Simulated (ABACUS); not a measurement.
# SiO2 (P4_2/mnm) in ABACUS: single point with r2SCAN

Aim: the single point of SiO2 with r2SCAN.

Everything below comes from runs of ABACUS 3.10.1. Logs are shortened: lines on timing, memory, paths and dates and some standing lists are left out, and cuts for length are marked.

## (1) The crystal as given

It takes space group P4_2/mnm (No. 136, tetragonal). Conventional cell: a = 4.233 Å, b = 4.233 Å, c = 2.693 Å, α = 90.00°, β = 90.00°, γ = 90.00°. Around Si (site symmetry mmm) lie 6 O at 1.78 to 1.84 Å. O (site symmetry m2m) has 3 Si at 1.78 to 1.84 Å as nearest neighbours.

The cell comes from a database or a generator and needn't be the stable form of this composition.

## (2) Single point, r2SCAN

Contents of run_abacus.py:

```python
"""ABACUS run from a structure file: ASE reads it, the script writes STRU, KPT and INPUT."""
import re
import subprocess
import spglib
from ase import Atoms
from ase.io import read
from ase.units import Bohr

atoms = read("SiO2.cif")
cell, frac, numbers = spglib.standardize_cell((atoms.cell[:], atoms.get_scaled_positions(), atoms.numbers), to_primitive=True, symprec=1e-4)
atoms = Atoms(numbers=numbers, cell=cell, scaled_positions=frac, pbc=True)  # the primitive cell
atoms = atoms[(-atoms.numbers).argsort(kind="stable")]  # ABACUS lists atoms element by element
pseudo = {'Si': 'Si_ONCV_PBE-1.2.upf', 'O': 'O_ONCV_PBE-1.2.upf'}
orbital = {}
magmoms = None
kmesh = [4, 4, 6]
params = {
    'suffix': 'SiO2',
    'calculation': 'scf',
    'basis_type': 'pw',
    'pseudo_dir': './',
    'symmetry': 1,
    'dft_functional': 'MGGA_X_R2SCAN+MGGA_C_R2SCAN',
    'ecutwfc': 97,
    'pseudo_rcut': 7,
    'nspin': 1,
    'nbands': 26,
    'ks_solver': 'dav',
    'smearing_method': 'fd',
    'smearing_sigma': 0.00367493,
    'scf_thr': 1e-08,
    'scf_nmax': 100,
    'mixing_type': 'broyden',
    'mixing_beta': 0.7,
    'cal_force': 1,
    'cal_stress': 1,
    'mixing_tau': 1,
    'out_chg': 1,
    'out_pot': 2,
    'out_elf': 1,
}

symbols = atoms.get_chemical_symbols()
elements = list(dict.fromkeys(symbols))
lines = ["ATOMIC_SPECIES"] + [f"{e} {atoms.get_masses()[symbols.index(e)]:.4f} {pseudo[e]}" for e in elements]
if orbital:
    lines += ["", "NUMERICAL_ORBITAL"] + [orbital[e] for e in elements]
lines += ["", "LATTICE_CONSTANT", f"{1 / Bohr:.10f}", "", "LATTICE_VECTORS"]
lines += [" ".join(f"{x:.10f}" for x in v) for v in atoms.cell]
lines += ["", "ATOMIC_POSITIONS", "Direct"]
for e in elements:
    lines += ["", e, "0.0", str(symbols.count(e))]
    for i, p in enumerate(atoms.get_scaled_positions(wrap=False)):
        if symbols[i] == e:
            mag = "" if magmoms is None else " mag " + " ".join(str(x) for x in (magmoms[i] if isinstance(magmoms[i], list) else [magmoms[i]]))
            lines.append(" ".join(f"{x:.10f}" for x in p) + " 1 1 1" + mag)
open("STRU", "w").write("\n".join(lines) + "\n")
open("KPT", "w").write("K_POINTS\n0\nGamma\n%d %d %d 0 0 0\n" % tuple(kmesh))
open("INPUT", "w").write("INPUT_PARAMETERS\n" + "".join(f"{k:<20s}{v}\n" for k, v in params.items()))

done = subprocess.run(['mpirun', '-np', '4', 'abacus'])
if done.returncode:
    raise SystemExit(done.returncode)
log = open("OUT.SiO2/running_scf.log").read()
print("final energy (eV):", re.findall(r"FINAL_ETOT_IS (\S+)", log))
```

Contents of SiO2.cif:

```cif
data_SiO2
_cell_length_a 4.23316900
_cell_length_b 4.23316900
_cell_length_c 2.69349500
_cell_angle_alpha 90.00000000
_cell_angle_beta 90.00000000
_cell_angle_gamma 90.00000000
_space_group_name_H-M_alt 'P4_2/mnm'
_space_group_name_Hall '-P 4n 2n'
_space_group_IT_number 136
loop_
_space_group_symop_operation_xyz
'x,y,z'
'-x,-y,-z'
'-y+1/2,x+1/2,z+1/2'
'y+1/2,-x+1/2,-z+1/2'
'-x,-y,z'
'x,y,-z'
'y+1/2,-x+1/2,z+1/2'
'-y+1/2,x+1/2,-z+1/2'
'x+1/2,-y+1/2,-z+1/2'
'-x+1/2,y+1/2,z+1/2'
'-y,-x,-z'
'y,x,z'
'-x+1/2,y+1/2,-z+1/2'
'x+1/2,-y+1/2,z+1/2'
'y,x,-z'
'-y,-x,z'
loop_
_atom_site_label
_atom_site_type_symbol
_atom_site_symmetry_multiplicity
_atom_site_Wyckoff_symbol
_atom_site_fract_x
_atom_site_fract_y
_atom_site_fract_z
_atom_site_occupancy
Si1 Si 2 a 0.0000000000 0.0000000000 0.0000000000 1
O1 O 4 f 0.8068390000 0.1931610000 0.5000000000 1
```

Potentials or basis: SG15 ONCV 1.2 PBE, plane waves.

The run is started by

```console
OMP_NUM_THREADS=1 python run_abacus.py > log
```

running log:

```text
ABACUS v3.10.1

               Atomic-orbital Based Ab-initio Computation at UStc

 ------------------------------------------------------------------------------------

 READING GENERAL INFORMATION
                           global_out_dir = OUT.SiO2/
                           global_in_card = INPUT
                               pseudo_dir = ./
                              orbital_dir =
                                    DSIZE = 4
                                    GSIZE = 1

 READING UNITCELL INFORMATION
                                    ntype = 2
                  lattice constant (Bohr) = 1.88973
              lattice constant (Angstrom) = 1

 READING ATOM TYPE 1
                               atom label = Si
                      L=0, number of zeta = 1
                      L=1, number of zeta = 1
                      L=2, number of zeta = 1
             number of atom for this type = 2

 READING ATOM TYPE 2
                               atom label = O
                      L=0, number of zeta = 1
                      L=1, number of zeta = 1
                      L=2, number of zeta = 1
             number of atom for this type = 4

                        TOTAL ATOM NUMBER = 6
DIRECT COORDINATES
    atom                   x                   y                   z     mag                  vx                  vy                  vz
taud_Si1            0.0000000000        0.0000000000        0.0000000000  0.0000        0.0000000000        0.0000000000        0.0000000000
taud_Si2            0.5000000000        0.5000000000        0.5000000000  0.0000        0.0000000000        0.0000000000        0.0000000000
taud_O1            0.8068390000        0.1931610000        0.5000000000  0.0000        0.0000000000        0.0000000000        0.0000000000
taud_O2            0.1931610000        0.8068390000        0.5000000000  0.0000        0.0000000000        0.0000000000        0.0000000000
taud_O3            0.3068390000        0.3068390000        0.0000000000  0.0000        0.0000000000        0.0000000000        0.0000000000
taud_O4            0.6931610000        0.6931610000        0.0000000000  0.0000        0.0000000000        0.0000000000        0.0000000000

                          Volume (Bohr^3) = 325.72
                             Volume (A^3) = 48.2666

 Lattice vectors: (Cartesian coordinate: in unit of a_0)
             +4.23317                  +0                  +0
                   +0            +4.23317                  +0
                   +0                  +0            +2.69349
 Reciprocal vectors: (Cartesian coordinate: in unit of 2 pi/a_0)
             +0.23623                  -0                  +0
                   -0            +0.23623                  -0
                   +0                  -0           +0.371265
 The esolver type has been set to : ksdft_pw

                PAO radial cut off (Bohr) = 7

 Read in pseudopotential file is Si_ONCV_PBE-1.2.upf
                     pseudopotential type = NC
          exchange-correlation functional = PBE
                 nonlocal core correction = 0
                        valence electrons = 4
                                     lmax = 1
                           number of zeta = 0
                     number of projectors = 4
                           L of projector = 0
                           L of projector = 0
                           L of projector = 1
                           L of projector = 1
 XC functional updated to : MGGA_X_R2SCAN+MGGA_C_R2SCAN
          exchange-correlation functional = MGGA_X_R2SCAN+MGGA_C_R2SCAN
                PAO radial cut off (Bohr) = 7

 Read in pseudopotential file is O_ONCV_PBE-1.2.upf
                     pseudopotential type = NC
          exchange-correlation functional = PBE
                 nonlocal core correction = 0
                        valence electrons = 6
                                     lmax = 1
                           number of zeta = 0
                     number of projectors = 4
                           L of projector = 0
                           L of projector = 0
                           L of projector = 1
                           L of projector = 1
 XC functional updated to : MGGA_X_R2SCAN+MGGA_C_R2SCAN
          exchange-correlation functional = MGGA_X_R2SCAN+MGGA_C_R2SCAN
     initial pseudo atomic orbital number = 0

 SETUP THE ELECTRONS NUMBER
            electron number of element Si = 4
      total electron number of element Si = 8
             electron number of element O = 6
       total electron number of element O = 24
            AUTOSET number of electrons:  = 32
                           occupied bands = 16
                                   NBANDS = 26
                                   NLOCAL = 54

 SETUP THE PLANE WAVE BASIS
 energy cutoff for charge/potential (unit:Ry) = 388
            fft grid for charge/potential = [ 54, 54, 32 ]
[... 63 lines left out ...]
                              POINT GROUP = D_2h
               POINT GROUP IN SPACE GROUP = D_4h

 SETUP K-POINTS
                                    nspin = 1
                   Input type of k points = Monkhorst-Pack(Gamma)
                                   nkstot = 96
                       right hand lattice = 1
(for reciprocal lattice: )
                             BRAVAIS TYPE = 5
                     BRAVAIS LATTICE NAME = 05. Tetrogonal P (simple)
                                    ibrav = 5
                       right hand lattice = 1
(for k-lattice: )
                             BRAVAIS TYPE = 5
                     BRAVAIS LATTICE NAME = 05. Tetrogonal P (simple)
                                    ibrav = 5
                       right hand lattice = 1
                        ROTATION MATRICES = 16
                               nkstot_ibz = 24
K-POINTS REDUCTION ACCORDING TO SYMMETRY
     IBZ    DIRECT_X    DIRECT_Y    DIRECT_Z  WEIGHT  ibz2bz
       1  0.00000000  0.00000000  0.00000000  0.0104       0
       2  0.25000000  0.00000000  0.00000000  0.0417       1
       3  0.50000000  0.00000000  0.00000000  0.0208       2
       4  0.25000000  0.25000000  0.00000000  0.0417       5
       5  0.50000000  0.25000000  0.00000000  0.0417       6
       6  0.50000000  0.50000000  0.00000000  0.0104      10
[... 16 lines left out ...]
      23  0.50000000  0.25000000  0.50000000  0.0417      54
      24  0.50000000  0.50000000  0.50000000  0.0104      58

                               nkstot now = 24
[... K-POINTS DIRECT COORDINATES: 24 rows ...]

           k-point number in this process = 24
       minimum distributed K point number = 24
[... stars of the k points ...]

[... K-POINTS CARTESIAN COORDINATES: 24 rows ...]

[... K-POINTS DIRECT COORDINATES: 24 rows ...]

 SETUP PLANE WAVES FOR WAVE FUNCTIONS
     energy cutoff for wavefunc (unit:Ry) = 97
              fft grid for wave functions = [ 54, 54, 32 ]
                    number of plane waves = 6689
                         number of sticks = 577

 PARALLEL PW FOR WAVE FUNCTIONS
     PROC   COLUMNS(POT)             PW
        1            144           1672
        2            144           1672
        3            145           1673
        4            144           1672
 --------------- sum -------------------
        4            577           6689

 SETUP NONLOCAL PSEUDOPOTENTIALS IN PLANE WAVE BASIS
 Si non-local projectors:
 projector 1 L=0
 projector 2 L=0
 projector 3 L=1
 projector 4 L=1
 O non-local projectors:
 projector 1 L=0
 projector 2 L=0
 projector 3 L=1
 projector 4 L=1
      TOTAL NUMBER OF NONLOCAL PROJECTORS = 48

 Init Non-Local PseudoPotential table :
 Init Non-Local-Pseudopotential done.

                                     npwx = 1326

 -------------------------------------------
 SELF-CONSISTENT
 -------------------------------------------
                                 init_chg = atomic

 PW ALGORITHM --------------- ION=   1  ELEC=   1--------------------------------

 Density error is 0.99410293982
                          Error Threshold = 0.01
----------------------------------------------------------
     Energy           Rydberg                 eV
----------------------------------------------------------
 E_KohnSham     -143.8582228291      -1957.2915346289
 E_Harris       -135.9318446752      -1849.4476272338
 E_Fermi        0.6943219176         9.4467343252
----------------------------------------------------------
[... 63 lines left out ...]
 Density error is 1.1090741791e-09
                          Error Threshold = 1.48639406531e-10
----------------------------------------------------------
     Energy           Rydberg                 eV
----------------------------------------------------------
 E_KohnSham     -144.1859934936      -1961.7510833038
 E_KS(sigma->0) -144.1859934936      -1961.7510833038
 E_Harris       -144.1859289134      -1961.7502046445
 E_band         2.1094747803         28.7008767989
 E_one_elec     -16.1388074164       -219.5797397873
 E_Hartree      32.3145708610        439.6622921339
 E_xc           -34.1145845157       -464.1527343154
 E_Ewald        -126.2471724225      -1717.6809013350
 E_entropy(-TS) -0.0000000000        -0.0000000000
 E_descf        0.0000000000         0.0000000000
 E_exx          0.0000000000         0.0000000000
 E_Fermi        0.8341657461         11.3494072233
----------------------------------------------------------

 charge density convergence is achieved
 final etot is -1961.7510833 eV
 EFERMI = 11.349407223 eV
The vacuum level is 7.2934096307 eV

 STATE ENERGY(eV) AND OCCUPATIONS    NSPIN == 1
 1/24 kpoint (Cartesian) = 0.0000 0.0000 0.0000 (1316 pws)
       1       -13.7395      0.0208333
       2       -10.3396      0.0208333
       3       -10.3396      0.0208333
       4       -10.1481      0.0208333
       5       -1.25777      0.0208333
       6        3.30226      0.0208333
[... 158 lines left out ...]
      25        25.0960        0.00000
      26        25.0960        0.00000

[... levels at 18 further k points ...]

------------------------------------------------------------------------------------------
 TOTAL-FORCE (eV/Angstrom)
------------------------------------------------------------------------------------------
                       Si1         0.0000000000         0.0000000000         0.0000000000
                       Si2         0.0000000000         0.0000000000         0.0000000000
                        O1         0.0922648961        -0.0922648961         0.0000000000
                        O2        -0.0922648961         0.0922648961         0.0000000000
                        O3         0.0922648961         0.0922648961         0.0000000000
                        O4        -0.0922648961        -0.0922648961         0.0000000000
------------------------------------------------------------------------------------------

----------------------------------------------------------------
 TOTAL-STRESS (KBAR)
----------------------------------------------------------------
       -66.7192219667         0.0000000000         0.0000000000
         0.0000000000       -66.7192219667         0.0000000000
         0.0000000000         0.0000000000       -74.6256908130
----------------------------------------------------------------
 TOTAL-PRESSURE: -69.354712 KBAR

 --------------------------------------------
 !FINAL_ETOT_IS -1961.7510833038079454 eV
 --------------------------------------------
```

It took 97 s on 4 MPI ranks of AMD EPYC 7R43 (Zen 3), shared host; peak memory 0.36 GiB.

Results:

- Free energy: -1961.7511 eV
- Pressure: -6.9 GPa
- Largest force: 0.130 eV/Å
- Band gap on the k mesh: 5.71 eV, direct

Forces in eV/Å, atoms in the order of the input:
```
Si   0.000  0.000  0.000
Si   0.000  0.000  0.000
O    0.092 -0.092  0.000
O   -0.092  0.092  0.000
O    0.092  0.092  0.000
O   -0.092 -0.092  0.000
```

Stress tensor (GPa, compression positive):
```
-6.67  0.00  0.00
 0.00 -6.67  0.00
 0.00  0.00 -7.46
```

Levels at points of the mesh, in eV from the valence-band top:
```
           k point  band 12  band 13  band 14  band 15  band 16  band 17  band 18  band 19  band 20  band 21
(0.00, 0.00, 0.00)    -3.10    -2.52    -0.86    -0.86     0.00     5.71     7.55     9.22     9.22    12.02
(0.50, 0.00, 0.00)    -3.76    -2.67    -2.67    -1.05    -1.05     8.14     8.14     9.83     9.83    11.91
(0.50, 0.50, 0.00)    -3.21    -2.58    -2.58    -2.20    -2.20     7.90     7.90    10.76    10.76    13.93
(0.00, 0.00, 0.50)    -4.51    -2.92    -2.92    -2.59    -2.59     9.62     9.62    13.41    13.41    13.44
(0.50, 0.00, 0.50)    -3.84    -2.24    -2.24    -1.71    -1.71     9.41     9.41    10.47    10.47    13.25
(0.50, 0.50, 0.50)    -4.40    -1.74    -1.74    -1.52    -1.52     7.70     7.70    11.71    11.71    12.78
```

Caveat: the potentials were made for another functional, which shifts forces and pressure. r2SCAN opens gaps a little over a GGA but as a rule still falls short of measured ones.
